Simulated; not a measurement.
## Varying the input for Li$_{3}$Pb

All trials start from this input:

```yaml
crystal:
  lattice:
    - [0.0, 3.3435, 3.3435]
    - [3.3435, 0.0, 3.3435]
    - [3.3435, 3.3435, 0.0]
  atoms:
    - { symbol: Li, position: [0.5, 0.5, 0.5] }
    - { symbol: Li, position: [0.25, 0.25, 0.25] }
    - { symbol: Li, position: [0.75, 0.75, 0.75] }
    - { symbol: Pb, position: [0.0, 0.0, 0.0] }
basis:
  ecutwfc: 420
kpoints:
  mp_grid: { grid: [4, 4, 4] }
hamiltonian:
  xc: pbe
scf:
  occupations: { method: gaussian, width: 0.1 }
output:
  forces: true
  stress: true
  eigenvalues: true
```

Command:

```bash
dft run input.yaml --threads 1 --pin off --max-ram 1331MiB --backend cpu --events-out ev --progress --plain --runs-dir out
```

The run converges in 7 SCF iterations on 8 irreducible k-points: pressure -0.11 GPa, no gap.

Settings here are deliberately varied, not converged. Each trial's input is given as a difference from the reference's; energies are extrapolated to zero smearing where there is one, and pressure is positive in compression. Charged cells sit in a uniform background, and their pressures hang on that convention.

Trial 1 (volume scaled):

```diff
 crystal:
   lattice:
-    - [0.0, 3.3435, 3.3435]
-    - [3.3435, 0.0, 3.3435]
-    - [3.3435, 3.3435, 0.0]
+    - [0.0, 3.451428566, 3.451428566]
+    - [3.451428566, 0.0, 3.451428566]
+    - [3.451428566, 3.451428566, 0.0]
 basis:
-  ecutwfc: 420
+  ecutwfc: 270
+  ecutrho_ratio: 12
 kpoints:
-  mp_grid: { grid: [4, 4, 4] }
+  mp_grid: { grid: [4, 2, 1] }
 scf:
+  n_extra_bands: 3
+  max_iter: 20
+magnetization:
+  spin_polarized: true
+  initial_magnetization: 5.0
```

The run converges in 17 SCF iterations on 6 irreducible k-points: energy 657 meV per atom above the reference, pressure 0.75 GPa, largest force 0.108 eV/Å, no gap, cell moment 0.41 μB. It warns that the cutoff lies under the recommended one, 420 eV for these potentials; that the bands leave little room for a larger moment; that the starting moments were lost; that the mesh lowers the symmetry.

Trial 2:

```diff
 basis:
-  ecutwfc: 420
+  ecutwfc: 460
+  precision: f64
 hamiltonian:
-  xc: pbe
+  xc: revpbe
 scf:
+  eigensolver: { kind: davidson }
+  max_iter: 96
```

The run converges in 7 SCF iterations on 8 irreducible k-points: pressure 0.94 GPa, no gap.

Trial 3:

```diff
+total_charge: -0.1
 basis:
-  ecutwfc: 420
+  ecutrho_ratio: 12
 output:
+  efg: {}
```

The run converges in 6 SCF iterations on 8 irreducible k-points: pressure -1.18 GPa (with the neutralising background of the charged cell), no gap. It warns that field gradients leave spin–orbit coupling out.

Trial 4:

```diff
+total_charge: -1
 basis:
-  ecutwfc: 420
+  ecutwfc: 270
 kpoints:
+  band_path: { path: [VBM, CBM], npoints: 5 }
 hamiltonian:
-  xc: pbe
+  xc: pw92
 scf:
-  occupations: { method: gaussian, width: 0.1 }
+  occupations: { method: fermi_dirac, width: "100 K" }
+  conv_thr: 1.0e-08
+  max_iter: 68
```

The program refuses the input:

```text
Error: YAML parse error: error: line 21 column 3: unknown field `conv_thr`, expected one of max_iter, algorithm, n_extra_bands, self_checks, convergence, lower_state_search, omitted_lower_state_checks, lower_solution_reach, mixing, occupations, eigensolver, initial_density, exx
```

Next try, without the unknown key:

```diff
 scf:
-  conv_thr: 1.0e-08
```

The run converges in 7 SCF iterations on 8 irreducible k-points: pressure -12.55 GPa (with the neutralising background of the charged cell), no gap. It warns that the cutoff lies under the recommended one, 420 eV for these potentials.

Trial 5 (strained):

```diff
 crystal:
   lattice:
-    - [0.0, 3.3435, 3.3435]
-    - [3.3435, 0.0, 3.3435]
-    - [3.3435, 3.3435, 0.0]
+    - [-0.0053277021, 3.4255641809, 3.3491243659]
+    - [3.3526516548, 0.0374311736, 3.3063654902]
+    - [3.3920633298, 3.4222169802, -0.0019805014]
+total_charge: 0.5
 basis:
-  ecutwfc: 420
+  ecutwfc: 190
 kpoints:
-  mp_grid: { grid: [4, 4, 4] }
+  mp_grid: { kspacing: 0.57 }
 hamiltonian:
-  xc: pbe
+  xc: pbesol
 scf:
-  occupations: { method: gaussian, width: 0.1 }
+  occupations: { method: fermi_dirac, width: 0.0018 }
+  convergence: { dr2_threshold: "1e-12 eV" }
 output:
+  dos: { method: smearing }
+magnetization:
+  spin_polarized: true
+  initial_magnetization: 6.0
```

The run converges in 21 SCF iterations on 14 irreducible k-points: pressure 2.48 GPa (with the neutralising background of the charged cell) (unreliable at so low a cutoff), largest force 0.032 eV/Å (unreliable too), no gap, cell moment 0.09 μB. It warns that the cutoff lies under the recommended one, 420 eV for these potentials; that the starting moments were lost.

Trial 6:

```diff
 crystal:
+  symmetry: { detect: false }
 basis:
-  ecutwfc: 420
+  ecutwfc: 410
 kpoints:
-  mp_grid: { grid: [4, 4, 4] }
+  mp_grid: { grid: [2, 2, 2] }
 hamiltonian:
-  xc: pbe
+  xc: pw92
 scf:
-  occupations: { method: gaussian, width: 0.1 }
+  occupations: { method: tetrahedron }
+  n_extra_bands: 20
```

The run converges in 7 SCF iterations on 8 irreducible k-points: pressure -2.58 GPa, no gap. It warns that the printed bands weren't solved further after the SCF; that the cutoff lies under the recommended one, 420 eV for these potentials; that forces and stress under tetrahedra may miss the energy's slope.

Run times: 7 of the runs behind this (inputs of 4 atoms) needed 1.9 to 5.1 s of wall time each (median 4.7 s), on one thread (processor not recorded). For example: revPBE single point, 3.3 s; PBEsol single point, 4.7 s; PBE single point (3 runs), 1.9 to 5.1 s each. The times give a sense of scale, and aren't a controlled comparison. The program was a development build.
